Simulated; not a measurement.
# Al2ZnS4: core levels, part 2 of 3

Where do the core levels of Al2ZnS4 lie? The cell is a COD entry. Planned: a relaxation, then the dielectric response, then core holes.

DFT, PBE, plane-wave PAW, default files, scalar-relativistic. Earlier steps stand in the parts before.

## (3) Electronic dielectric response

File input.yaml:

```yaml
crystal:
  lattice:
    - [0.0, 5.0025, 5.0025]
    - [5.0025, 0.0, 5.0025]
    - [5.0025, 5.0025, 0.0]
  atoms:
    - { symbol: Al, position: [0.625, 0.625, 0.625] }
    - { symbol: Al, position: [0.125, 0.625, 0.625] }
    - { symbol: Al, position: [0.625, 0.625, 0.125] }
    - { symbol: Al, position: [0.625, 0.125, 0.625] }
    - { symbol: Zn, position: [0.0, 0.0, 0.0] }
    - { symbol: Zn, position: [0.25, 0.25, 0.25] }
    - { symbol: S, position: [0.8656278282, 0.8656278282, 0.8656278282] }
    - { symbol: S, position: [0.8468834847, 0.3843721718, 0.3843721718] }
    - { symbol: S, position: [0.8656278282, 0.8656278282, 0.4031165153] }
    - { symbol: S, position: [0.3843721718, 0.8468834847, 0.3843721718] }
    - { symbol: S, position: [0.4031165153, 0.8656278282, 0.8656278282] }
    - { symbol: S, position: [0.3843721718, 0.3843721718, 0.3843721718] }
    - { symbol: S, position: [0.8656278282, 0.4031165153, 0.8656278282] }
    - { symbol: S, position: [0.3843721718, 0.3843721718, 0.8468834847] }
kpoints:
  mp_grid: { grid: [5, 5, 5] }
scf:
  occupations: { method: fixed }
hamiltonian:
  xc: pbe
  pseudopotentials: { kind: paw }
output:
  forces: true
dielectric:
  field_mesh: kpoints
```

The run is started by

```bash
$ dft run input.yaml --threads 1 --pin off --max-ram 3072MiB --backend cpu --events-out ev --progress --plain --runs-dir out
```

Output:

```text
Warning: RAYON_NUM_THREADS=1 ignored (pool sized by the plan → 1); use --threads N
Engine: dft, aarch64-unknown-linux-gnu
Pseudopotentials: kind: paw
Pseudopotential: Al, paw, valence charge 3, recommended cutoff 420 eV (normal), Al.paw
Pseudopotential: Zn, paw, valence charge 12, recommended cutoff 420 eV (normal), Zn.paw
Pseudopotential: S, paw, valence charge 6, recommended cutoff 420 eV (normal), S.paw
Functional definition: PBE
  parameter kappa = 0.804
  parameter beta = 0.06672455060314922
  exchange = pbe_x(kappa = kappa, mu = beta*pi^2/3)
  correlation = pbe_c(beta = beta)
Crystal: 14 atoms, lattice volume = 250.375 Å³
Basis set: ecut = 420 eV, 4909 PW (Γ), exchange–correlation on 96×96×96 points (8 copies of the dense FFT grid, shifted against one another)
Bands: 56, of which v1, the nominal top of the filled ones, is band 42 counted from 1 (41 counted from 0)
Symmetry: 48 space group operations
k-points: 18 of 125 (irreducible under 8 space group operations, time reversal used)
Non-local potential: Al, projectors of the file, l = 0: 2, l = 1: 2, l = 2: 1
Non-local potential: Zn, projectors of the file, l = 0: 2, l = 1: 2, l = 2: 3, l = 3: 1
Non-local potential: S, projectors of the file, l = 0: 2, l = 1: 2, l = 2: 2
PAW form: soft (Blöchl's): semilocal exchange-correlation on the pseudo side does not see the compensation charge
PAW one-centre angular grid: Al, 110 points (default); XC on 64 Gauss nodes
PAW one-centre angular grid: Zn, 590 points (default); XC on 64 Gauss nodes
PAW one-centre angular grid: S, 110 points (default); XC on 64 Gauss nodes
Initial density: superposition of atomic densities (neutral atoms: chi_scale 0, normalization atom), corrected by the library's trained network
Initial wavefunctions: pseudopotential atomic-orbital guess
Functional: x = pbe(κ = 0.804, μ = 0.2195149727645171), c = pbe(β = 0.06672455060314922)
SCF iter   1: F=—  HF=-16018.913173 eV  |F-HF|=—  |Δ(HF+E_count)|=         —  Δρ=1.16e-3  dr2=2.47e-3  ethr=1.77e-3  ⟨swp⟩=5.3  Hψ=4031  notcnv=0  defer=180
preconditioner: auto → Resta (q_TF=auto, 2.274 Å⁻¹)  ε∞=5.1  [insulator: Δε(μ)=2.482 eV  Ē_g=10.679 eV  n_scr=58 (ndim 8)  ℏωp=21.5 eV  f_vac=0.000  ε∞_Penn≈5.1]
SCF iter   2: F=—  HF=-16018.910315 eV  |F-HF|=—  |Δ(HF+E_count)|=   2.86e-3  Δρ=6.09e-4  dr2=6.09e-4  ethr=2.94e-6  ⟨swp⟩=2.8  Hψ=1990  notcnv=0  defer=211
SCF iter   3: F=—  HF=-16018.910945 eV  |F-HF|=—  |Δ(HF+E_count)|=   6.30e-4  Δρ=1.56e-4  dr2=4.14e-5  ethr=7.25e-7  ⟨swp⟩=2.0  Hψ=1652  notcnv=0  defer=210
SCF iter   4: F=—  HF=-16018.910939 eV  |F-HF|=—  |Δ(HF+E_count)|=   5.89e-6  Δρ=7.01e-5  dr2=7.62e-6  ethr=4.93e-8  ⟨swp⟩=2.1  Hψ=1466  notcnv=0  defer=178
SCF iter   5: F=—  HF=-16018.910856 eV  |F-HF|=—  |Δ(HF+E_count)|=   8.34e-5  Δρ=2.49e-5  dr2=9.58e-7  ethr=9.08e-9  ⟨swp⟩=2.0  Hψ=1521  notcnv=0  defer=169
SCF iter   6: F=—  HF=-16018.910857 eV  |F-HF|=—  |Δ(HF+E_count)|=   1.04e-6  Δρ=7.31e-6  dr2=9.79e-8  ethr=1.14e-9  ⟨swp⟩=2.0  Hψ=1404  notcnv=0  defer=169
SCF iter   7: F=—  HF=-16018.910857 eV  |F-HF|=—  |Δ(HF+E_count)|=   1.47e-7  Δρ=1.27e-6  dr2=4.51e-9  ethr=1.16e-10  ⟨swp⟩=2.1  Hψ=1599  notcnv=0  defer=169
SCF iter   8: F=—  HF=-16018.910857 eV  |F-HF|=—  |Δ(HF+E_count)|=   4.60e-9  Δρ=2.27e-7  dr2=2.43e-10  ethr=5.37e-12  ⟨swp⟩=2.0  Hψ=1459  notcnv=0  defer=169
SCF iter   9: F=-16018.910857 eV  HF=-16018.910857 eV  |F-HF|=1.82e-12  |Δ(HF+E_count)|=  2.58e-10  Δρ=9.39e-8  dr2=1.46e-11  ethr=1.00e-12  ⟨swp⟩=17.4  Hψ=6786  notcnv=0
SCF 1 converged in 9 iterations: F = -16018.910857 eV  dr2 = 1.46e-11
NSCF: frozen V_eff on 5 k-points
DFPT response loops at Γ: preconditioner auto → Resta (q_TF=auto, 2.274 Å⁻¹)  ε∞=4.9 (no band partly filled); β = 1.00, the filter's whole step (`scf.mixing.beta` (0.50) is not read by the response loops at its default; to damp them type it under 1.00, their step now; it binds the ground state too); Broyden in place of MSR1
SCF converged after 9 iterations
Free energy (F): -16018.910857 eV
Harris-Foulkes:  -16018.910857 eV  (|F-HF|=1.82e-12)
Internal energy: -16018.910857 eV  (E = F + TS)
E sigma→0 (E₀):  -16018.910857 eV
Fermi energy:    6.165238 eV
--- Per-component energies (eV) ---
  E_band       = 77.160835
  E_kinetic    = 1228.416083
  E_local      = -5072.523314  (includes V_loc(G=0)·N_el)
  E_nonlocal   = 1492.061055
  E_hartree    = 2104.008664
  E_xc         = -1218.699835
  E_vxc        = -931.012276  (∫ρ·V_xc dr)
  E_paw        = -10327.383215  (= ΣΔE_a)
  E_vpaw       = -847.797075  (= ΣTr[D̂ρ^β])
  E_aug_tail   = -0.000725  (compensation charges beyond the density's cutoff)
  E_ewald      = -4224.789570
  E_smearing   = -0.000000  (= −TS)
  E_closure    = 0.000000  (closes the sum)
  Σ components = -16018.910857   (vs F -16018.910857, Δ=0.00e0)
--- Forces (eV/Å), atoms counted from 1 ---
  atom   1  Al    -0.00000000     0.00000000    -0.00000000
  atom   2  Al    -0.00000000    -0.00000000    -0.00000000
  atom   3  Al    -0.00000000    -0.00000000    -0.00000000
  atom   4  Al    -0.00000000    -0.00000000    -0.00000000
  atom   5  Zn    -0.00000000    -0.00000000     0.00000000
  atom   6  Zn     0.00000000    -0.00000000     0.00000000
  atom   7  S      0.00069803     0.00069803     0.00069803
  atom   8  S     -0.00069803     0.00069803     0.00069803
  atom   9  S     -0.00069803    -0.00069803     0.00069803
  atom  10  S      0.00069803    -0.00069803     0.00069803
  atom  11  S      0.00069803    -0.00069803    -0.00069803
  atom  12  S     -0.00069803    -0.00069803    -0.00069803
  atom  13  S     -0.00069803     0.00069803    -0.00069803
  atom  14  S      0.00069803     0.00069803    -0.00069803
  max |Σ_I F_I| component: 1.68e-17 eV/Å
--- Band table (eV; the first three rows and the last of 18) ---
  k-point 0: bands = ["-7.6664", "-6.1572", "-5.7444", "-5.7444", "-5.7444", "-5.3258", "-5.3258", "-5.3258", "-0.3458", "0.0562", "0.0562", "0.0562", "0.0820", "0.0820", "0.1464", "0.1464", "0.1464", "0.2590", "0.2620", "0.2620", "0.3047", "0.3047", "0.3047", "1.6929", "1.6929", "3.6515", "3.6515", "3.6515", "4.2495", "4.2495", "4.2495", "5.3743", "5.3743", "5.3743", "5.4196", "5.4196", "5.7473", "5.7473", "5.7473", "6.1447", "6.1447", "6.1447", "8.6591", "8.6591", "8.6591", "8.7297", "9.1592", "9.8666", "11.1741", "11.1741", "11.1741", "11.2893", "11.2893", "12.1309", "12.1309", "12.1309"]
  k-point 1: bands = ["-7.5618", "-6.2651", "-5.8559", "-5.7150", "-5.7150", "-5.3736", "-5.3736", "-5.3324", "-0.2737", "-0.0602", "-0.0229", "-0.0229", "0.1110", "0.1160", "0.1160", "0.1671", "0.1671", "0.2573", "0.2573", "0.4955", "0.4955", "0.6035", "0.8482", "1.8199", "1.8199", "3.2150", "3.5406", "3.5406", "4.0432", "4.0432", "4.3197", "4.7289", "5.1418", "5.1418", "5.2988", "5.2988", "5.3023", "5.6212", "5.6405", "5.6405", "6.0993", "6.0993", "8.8645", "9.0622", "9.0622", "9.4759", "9.6964", "10.3716", "11.3519", "11.5833", "11.5833", "11.6911", "11.6911", "11.9827", "12.3806", "12.3806"]
  k-point 2: bands = ["-7.2986", "-6.6218", "-5.8998", "-5.6363", "-5.6363", "-5.4816", "-5.4816", "-5.3798", "-0.2289", "-0.1449", "-0.0584", "-0.0584", "0.0972", "0.0972", "0.2093", "0.2093", "0.2463", "0.2463", "0.4855", "0.8804", "0.8804", "0.9663", "1.8953", "1.9249", "1.9249", "2.8239", "3.3611", "3.3611", "3.4063", "3.8351", "3.8351", "3.9987", "4.4672", "4.6970", "4.6970", "4.9523", "4.9523", "5.3877", "5.7549", "5.7549", "5.9502", "5.9502", "9.3539", "9.8068", "9.8068", "9.9611", "10.6124", "10.6620", "11.2577", "11.2577", "11.9430", "12.6395", "12.6395", "12.7690", "13.0446", "13.0446"]
  k-point 17: bands = ["-7.0632", "-6.6928", "-6.1315", "-5.9503", "-5.5340", "-5.5048", "-5.3837", "-5.3163", "-0.2231", "-0.1932", "-0.0226", "0.0407", "0.0546", "0.1253", "0.1946", "0.2020", "0.2263", "0.2297", "0.6901", "0.9161", "1.6067", "1.7177", "1.8355", "2.3398", "2.3513", "2.5249", "2.7152", "2.8595", "2.9289", "3.3464", "3.8687", "4.0728", "4.4568", "4.4619", "4.6366", "4.7549", "4.9615", "4.9846", "5.0439", "5.5241", "5.6474", "5.7872", "10.2762", "10.4753", "10.7717", "10.7943", "11.1575", "11.2313", "11.6830", "11.9126", "12.5026", "12.6296", "12.7918", "12.8765", "13.1391", "13.1635"]
--- Dielectric response (ions clamped): 1 representative field direction + reference, on 18 of 125 k-points (Σ response iterations 9) ---
  k mesh reduced under 8 symmetry operations, with k and −k counted as one. Each operation leaves every solved perturbation unchanged. A smaller set is not considered because the run solves the response to a homogeneous field
  ε∞ (high-frequency dielectric tensor):
        6.361208    -0.000000     0.000000
        0.000000     6.361208    -0.000000
        0.000000     0.000000     6.361208
  Born effective charges Z* (e; rows j = field, columns β = displacement):
    site 0:
         3.03673    0.32101    0.32101
         0.32101    3.03673    0.32101
         0.32101    0.32101    3.03673
    site 1:
         3.03673   -0.32101   -0.32101
        -0.32101    3.03673    0.32101
        -0.32101    0.32101    3.03673
    site 2:
         3.03673    0.32101   -0.32101
         0.32101    3.03673   -0.32101
        -0.32101   -0.32101    3.03673
    site 3:
         3.03673   -0.32101    0.32101
        -0.32101    3.03673   -0.32101
         0.32101   -0.32101    3.03673
    site 4:
         2.22324   -0.00000   -0.00000
        -0.00000    2.22324   -0.00000
         0.00000    0.00000    2.22324
    site 5:
         2.22324   -0.00000   -0.00000
        -0.00000    2.22324   -0.00000
         0.00000    0.00000    2.22324
    site 6:
        -2.07417   -0.22273   -0.22273
        -0.22273   -2.07417   -0.22273
        -0.22273   -0.22273   -2.07417
    site 7:
        -2.07417    0.22273    0.22273
         0.22273   -2.07417   -0.22273
         0.22273   -0.22273   -2.07417
    site 8:
        -2.07417   -0.22273    0.22273
        -0.22273   -2.07417    0.22273
         0.22273    0.22273   -2.07417
    site 9:
        -2.07417    0.22273   -0.22273
         0.22273   -2.07417    0.22273
        -0.22273    0.22273   -2.07417
    site 10:
        -2.07417    0.22273    0.22273
         0.22273   -2.07417   -0.22273
         0.22273   -0.22273   -2.07417
    site 11:
        -2.07417   -0.22273   -0.22273
        -0.22273   -2.07417   -0.22273
        -0.22273   -0.22273   -2.07417
    site 12:
        -2.07417    0.22273   -0.22273
         0.22273   -2.07417    0.22273
        -0.22273    0.22273   -2.07417
    site 13:
        -2.07417   -0.22273    0.22273
        -0.22273   -2.07417    0.22273
         0.22273    0.22273   -2.07417
  Z* charge neutrality: 1.245e-5 e pre-enforcement
  k-mesh period / interband length: 35.4 Å / 2.29 Å = 15.41 at k = (0.0000, 0.0000, 0.0000), direct gap 2.514 eV — 14 or more, which is no proof of convergence
```

It took 1.9 min on 1 thread of Arm Neoverse V2, shared host; peak memory 1.3 GiB.

Principal values of ε∞: 6.36, 6.36, 6.36; mean 6.36.

| element | atoms | principal values of Z* (e) | mean |
| --- | --- | --- | --- |
| Al | 1, 2, 3, 4 | +2.72, +2.72, +3.68 | +3.04 |
| Zn | 5, 6 | +2.22, +2.22, +2.22 | +2.22 |
| S | 7, 8, 9, 10, … | -2.52, -1.85, -1.85 | -2.07 |

(Part 2 of 3 ends here.)
